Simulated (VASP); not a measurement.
# CsBr (Pm-3m) in VASP: notebook

The runs below take CsBr through phonons, equation of state, RPA correlation energy, with r2SCAN, PBE.

Program: VASP 6.6.1. These are calculated values, not measurements. Logs are shortened: lines on timing, memory, paths and dates and some standing lists are left out, and cuts for length are marked.

**1. Starting point**

Symmetry: Pm-3m, No. 221, cubic system. The conventional cell has a = 4.326 Å, b = 4.326 Å, c = 4.326 Å, α = 90.00°, β = 90.00°, γ = 90.00°. Cs (site symmetry m-3m) has 8 Br at 3.75 Å as nearest neighbours. Br (site symmetry m-3m) has 8 Cs at 3.75 Å as nearest neighbours.

The cell comes from a database or a generator and needn't be the stable form of this composition.

**2. Phonons, r2SCAN**

The input, POSCAR:

```
CsBr
1.0
    4.3256222200      0.0000000000      0.0000000000
    0.0000000000      4.3256222200      0.0000000000
    0.0000000000      0.0000000000      4.3256222200
Cs Br
1 1
Direct
    0.0000000000      0.0000000000      0.0000000000
    0.5000000000      0.5000000000      0.5000000000
```

The input, INCAR.step1:

```
SYSTEM = CsBr
ALGO = Normal
EDIFF = 1E-8
EDIFFG = -0.002
ENCUT = 600
IBRION = 2
ISIF = 3
ISMEAR = 0
LASPH = .TRUE.
LCHARG = .FALSE.
LMIXTAU = .TRUE.
LREAL = .FALSE.
LWAVE = .FALSE.
METAGGA = R2SCAN
NELM = 60
NSW = 40
PREC = Accurate
SIGMA = 0.05
```

The input, INCAR.step2:

```
SYSTEM = CsBr
ALGO = Normal
EDIFF = 1E-8
ENCUT = 600
IBRION = 6
ISIF = 2
ISMEAR = 0
LASPH = .TRUE.
LCHARG = .FALSE.
LMIXTAU = .TRUE.
LREAL = .FALSE.
LWAVE = .FALSE.
METAGGA = R2SCAN
NELM = 60
NFREE = 2
NSW = 1
POTIM = 0.015
PREC = Accurate
SIGMA = 0.05
```

The input, KPOINTS:

```
k-points
0
G
  5 5 5
  0 0 0
```

Potentials or basis: VASP PAW PBE potentials, release 64 (Cs_sv, Br).

Launch:

```
cat potpaw_PBE.64/Cs_sv/POTCAR potpaw_PBE.64/Br/POTCAR > POTCAR
cp INCAR.step1 INCAR
mpirun -np 1 vasp_std > vasp.out
cp CONTCAR POSCAR
cp INCAR.step2 INCAR
mpirun -np 1 vasp_std > vasp.out
```

OUTCAR:

```text
SYSTEM = CsBr
   EDIFF = 1E-8
   ENCUT = 600
   IBRION = 6
   ISIF = 2
   ISMEAR = 0
   LASPH = .TRUE.
   LREAL = .FALSE.
   METAGGA = R2SCAN
   NELM = 60
   NFREE = 2
   NSW = 1
   POTIM = 0.015
   PREC = Accurate

 ion  position               nearest neighbor table
   1  0.000  0.000  0.000-
   2  0.500  0.500  0.500-

  LATTYP: Found a simple cubic cell.
 ALAT       =     4.3277461342

  Lattice vectors:

 A1 = (   4.3277461342,   0.0000000000,   0.0000000000)
 A2 = (   0.0000000000,   4.3277461342,   0.0000000000)
 A3 = (   0.0000000000,   0.0000000000,   4.3277461342)

Analysis of symmetry for initial positions (statically):
=====================================================================
 Subroutine PRICEL returns:
 Original cell was already a primitive cell.

 Routine SETGRP: Setting up the symmetry group for a
 simple cubic supercell.

 Subroutine GETGRP returns: Found 48 space group operations
 (whereof 48 operations were pure point group operations)
 out of a pool of 48 trial point group operations.

The static configuration has the point symmetry O_h .

Analysis of symmetry for dynamics (positions and initial velocities):
=====================================================================
 Subroutine PRICEL returns:
 Original cell was already a primitive cell.

 Routine SETGRP: Setting up the symmetry group for a
 simple cubic supercell.

 Subroutine GETGRP returns: Found 48 space group operations
 (whereof 48 operations were pure point group operations)
 out of a pool of 48 trial point group operations.

The dynamic configuration has the point symmetry O_h .

 Subroutine INISYM returns: Found 48 space group operations
 (whereof 48 operations are pure point group operations),
 and found     1 'primitive' translations

----------------------------------------------------------------------------------------

                                     Primitive cell

  volume of cell :      81.0560

  direct lattice vectors                    reciprocal lattice vectors
     4.327746134  0.000000000  0.000000000     0.231067158  0.000000000  0.000000000
     0.000000000  4.327746134  0.000000000     0.000000000  0.231067158  0.000000000
     0.000000000  0.000000000  4.327746134     0.000000000  0.000000000  0.231067158

  length of vectors
     4.327746134  4.327746134  4.327746134     0.231067158  0.231067158  0.231067158

  position of ions in fractional coordinates (direct lattice)
     0.000000000  0.000000000  0.000000000
     0.500000000  0.500000000  0.500000000

  ion indices of the primitive-cell ions
   primitive index   ion index
                 1           1
                 2           2

----------------------------------------------------------------------------------------

 KPOINTS: k-points

Automatic generation of k-mesh.
 Grid dimensions read from file:
 generate k-points for:    5    5    5

 Generating k-lattice:

  Cartesian coordinates                     Fractional coordinates (reciprocal lattice)
     0.046213432  0.000000000  0.000000000     0.200000000  0.000000000  0.000000000
     0.000000000  0.046213432  0.000000000     0.000000000  0.200000000  0.000000000
     0.000000000  0.000000000  0.046213432     0.000000000  0.000000000  0.200000000

  Length of vectors
     0.046213432  0.046213432  0.046213432

  Shift w.r.t. Gamma in fractional coordinates (k-lattice)
     0.000000000  0.000000000  0.000000000

 Subroutine IBZKPT returns following result:
 ===========================================

 Found     10 irreducible k-points:

 Following reciprocal coordinates:
            Coordinates               Weight
  0.000000  0.000000  0.000000      1.000000
  0.200000  0.000000  0.000000      6.000000
  0.400000  0.000000  0.000000      6.000000
  0.200000  0.200000  0.000000     12.000000
  0.400000  0.200000  0.000000     24.000000
  0.400000  0.400000  0.000000     12.000000
  0.200000  0.200000  0.200000      8.000000
  0.400000  0.200000  0.200000     24.000000
  0.400000  0.400000  0.200000     24.000000
  0.400000  0.400000  0.400000      8.000000
   k-points           NKPTS =     10   k-points in BZ     NKDIM =     10   number of bands    NBANDS=     12
   number of dos      NEDOS =    301   number of ions     NIONS =      2
   total plane-waves  NPLWV =  46656
   dimension x,y,z NGX =    36 NGY =   36 NGZ =   36
   dimension x,y,z NGXF=    72 NGYF=   72 NGZF=   72
   ions per type =               1   1
   NGX,Y,Z   is equivalent  to a cutoff of  13.83, 13.83, 13.83 a.u.
   NGXF,Y,Z  is equivalent  to a cutoff of  27.66, 27.66, 27.66 a.u.
 SYSTEM =  CsBr
   PREC   = accura    normal or accurate (medium, high low for compatibility)
   ISTART =      0    job   : 0-new  1-cont  2-samecut
   ICHARG =      2    charge: 1-file 2-atom 10-const
   ISPIN  =      1    spin polarized calculation?
   LNONCOLLINEAR =      F non collinear calculations
   LSORBIT =      F    spin-orbit coupling
   LASPH  =      T    aspherical Exc in radial PAW
   ENCUT  =  600.0 eV  44.10 Ry    6.64 a.u.   8.64  8.64  8.64*2*pi/ulx,y,z
   NELM   =     60;   NELMIN=  2; NELMDL=  0     # of ELM steps
   EDIFF  = 0.1E-07   stopping-criterion for ELM
   LREAL  =      F    real-space projection
   EDIFFG = 0.1E-06   stopping-criterion for IOM
   NSW    =     61    number of steps for IOM
   IBRION =      6    ionic relax: 0-MD 1-quasi-New 2-CG
   NFREE  =      2    steps in history (QN), initial steepest desc. (CG)
   ISIF   =      2    stress and relaxation
   ISYM   =      2    0-nonsym 1-usesym 2-fastsym
   POTIM  = 0.0150    time-step for ionic-motion
   TEBEG  =    0.0;   TEEND  =   0.0 temperature during run
   PSTRESS=    0.0 pullay stress
   NELECT =      16.0000    total number of electrons
   NUPDOWN=      -1.0000    fix difference up-down
   EMIN   =  10.00;   EMAX   =-10.00  energy-range for DOS
   EFERMI =   0.00;   METHOD = LEGACY
   ISMEAR =     0;   SIGMA  =   0.05  broadening in eV -4-tet -1-fermi 0-gaus
   EFERMI_NEDOS =   21; number of points for ismear=-14 and -15
   IALGO  =     38    algorithm
   IMIX   =      4    mixing-type and parameters
     AMIX     =   0.40;   BMIX     =  1.00
     AMIX_MAG =   1.60;   BMIX_MAG =  1.00
  volume/ion in A,a.u.               =      40.53       273.50
  Fermi-wavevector in a.u.,A,eV,Ry     =   0.953205  1.801297 12.362254  0.908600
  Thomas-Fermi vector in A             =   2.081839
   LORBIT       =      0    0 simple, 1 ext, 2 COOP (PROOUT), +10 PAW based schemes
   METAGGA = R2SCAN    functional components
   LHFCALC =     F    Hartree Fock is set to
   AEXX    =    0.0000 exact exchange contribution
   IVDW    =     0    specifies the selected vdW correction
   LEPSILON=     F    determine dielectric tensor
   LRPA    =     F    only Hartree local field effects (RPA)
 finite differences with symmetry
 non-spin polarized calculation
 Gauss-broadening in eV      SIGMA  =   0.05
  energy-cutoff  :      600.00
  volume of cell :       81.06
 maximum number of plane-waves:      2721
 NGX is ok and might be reduce to    36
   NGX = 17   NGY = 17   NGZ = 17

--------------------------------------- Ionic step        1  -------------------------------------------

 number of electron      16.0000003 magnetization

 Free energy of the ion-electron system (eV)
  ---------------------------------------------------
  ext. energy  EPLUGINS =         0.00000000
  ---------------------------------------------------
  free energy    TOTEN  =       -42.32564583 eV

  energy without entropy =      -42.32564583  energy(sigma->0) =      -42.32564583

------------------------ aborting loop because EDIFF is reached ----------------------------------------

  FORCE on cell =-STRESS in cart. coord.  units (eV):
  Direction    XX          YY          ZZ          XY          YZ          ZX
  --------------------------------------------------------------------------------------
  -------------------------------------------------------------------------------------
  Total        0.0002378      0.0002378      0.0002378      0.0000000      0.0000000      0.0000000
  in kB        0.0047005      0.0047005      0.0047005      0.0000000      0.0000000      0.0000000
  external PRESSURE =       0.0047005 kB  Pullay stress =       0.0000000 kB
[... 131 lines left out ...]
--------------------------------------- Ionic step        5  -------------------------------------------

 number of electron      16.0000003 magnetization

 Free energy of the ion-electron system (eV)
  ---------------------------------------------------
  ext. energy  EPLUGINS =         0.00000000
  ---------------------------------------------------
  free energy    TOTEN  =       -42.32554355 eV

  energy without entropy =      -42.32554355  energy(sigma->0) =      -42.32554355

 E-fermi :  -0.5813     XC(G=0):  -8.3260

 val. band max:       -0.8078702347   @ k =   0.0000   0.0000   0.0000
 cond. band min:       4.3600522706   @ k =   0.0000   0.0000   0.0000
 fundamental gap:      5.1679225053
 Fermi energy:        -0.5812695219

 k-point     1 :       0.0000    0.0000    0.0000
  band No.  band energies     occupation
      1     -21.1497      2.00000
      2     -13.5665      2.00000
      3      -7.3789      2.00000
      4      -7.3789      2.00000
      5      -7.3789      2.00000
      6      -0.8080      2.00000
      7      -0.8079      2.00000
      8      -0.8079      2.00000
      9       4.3601      0.00000
     10       4.6265      0.00000
     11       4.6269      0.00000
     12       8.9302      0.00000
[... 282 lines left out ...]
  FREE ENERGIE OF THE ION-ELECTRON SYSTEM (eV)
  ---------------------------------------------------
  free  energy   TOTEN  =       -42.3255435514 eV

  energy  without entropy=      -42.3255435514  energy(sigma->0) =      -42.32554355

 INTERNAL STRAIN TENSORS FROM DISPLACED ATOMS
 ============================================

 INTERNAL STRAIN TENSOR FOR ION    1 for displacements in x,y,z  (eV/Angst):
          X           Y           Z          XY          YZ          ZX
  --------------------------------------------------------------------------------
  x     0.00000     0.00000     0.00000     0.00000     0.00000     0.00000
  y     0.00000     0.00000     0.00000     0.00000     0.00000     0.00000
  z     0.00000     0.00000     0.00000     0.00000     0.00000     0.00000

 INTERNAL STRAIN TENSOR FOR ION    2 for displacements in x,y,z  (eV/Angst):
          X           Y           Z          XY          YZ          ZX
  --------------------------------------------------------------------------------
  x     0.00000     0.00000     0.00000     0.00000     0.00000     0.00000
  y     0.00000     0.00000     0.00000     0.00000     0.00000     0.00000
  z     0.00000     0.00000     0.00000     0.00000     0.00000     0.00000

 Eigenvectors and eigenvalues of the dynamical matrix
 ----------------------------------------------------

   1 f  =    2.109321 THz    13.253254 2PiTHz   70.359369 cm-1     8.723446 meV
             X         Y         Z           dx          dy          dz
      0.000000  0.000000  0.000000    -0.012327   -0.339602    0.520106
      2.163873  2.163873  2.163873     0.015547    0.428320   -0.655979
[... 21 lines left out ...]
   6 f/i=    0.022829 THz     0.143440 2PiTHz    0.761500 cm-1     0.094414 meV
             X         Y         Z           dx          dy          dz
      0.000000  0.000000  0.000000    -0.038211   -0.129543    0.771859
      2.163873  2.163873  2.163873    -0.030296   -0.102711    0.611984

 ELASTIC MODULI CONTR FROM IONIC RELAXATION (kBar)
 Direction    XX          YY          ZZ          XY          YZ          ZX
 --------------------------------------------------------------------------------
 XX           0.0000      0.0000      0.0000      0.0000      0.0000      0.0000
 YY           0.0000      0.0000      0.0000      0.0000      0.0000      0.0000
 ZZ           0.0000      0.0000      0.0000      0.0000      0.0000      0.0000
 XY           0.0000      0.0000      0.0000      0.0000      0.0000      0.0000
 YZ           0.0000      0.0000      0.0000      0.0000      0.0000      0.0000
 ZX           0.0000      0.0000      0.0000      0.0000      0.0000      0.0000
 --------------------------------------------------------------------------------
```

It took 4.1 min on 1 thread of Intel Xeon Platinum 8488C (Sapphire Rapids), shared host; peak memory 0.24 GiB.

What came out:

- Relaxed volume: 40.53 Å³/atom
- Relaxed cell: a = 4.328 Å, b = 4.328 Å, c = 4.328 Å, α = 90.00°, β = 90.00°, γ = 90.00°
- Space group after relaxing (to 0.05 Å): Pm-3m (No. 221)
- Highest phonon frequency at Γ, LO-TO splitting left out: 70 cm⁻¹

Final structure:
```cif
data_structure
_symmetry_space_group_name_H-M 'P 1'
_symmetry_Int_Tables_number 1
_cell_length_a 4.3277
_cell_length_b 4.3277
_cell_length_c 4.3277
_cell_angle_alpha 90.000
_cell_angle_beta 90.000
_cell_angle_gamma 90.000
_cell_volume 81.06
loop_
_atom_site_label
_atom_site_type_symbol
_atom_site_fract_x
_atom_site_fract_y
_atom_site_fract_z
_atom_site_occupancy
Cs1 Cs 0.00000 0.00000 0.00000 1
Br1 Br 0.50000 0.50000 0.50000 1
```

Phonon frequencies in cm⁻¹ (negative: imaginary):
```csv
q point,frequencies
"(0.000, 0.000, 0.000)",-1 -1 -1 70 70 70
```

Caveat: the PAW data sets were made with another functional, which shifts forces and pressure a little.

(Continued in part 2 of 8.)
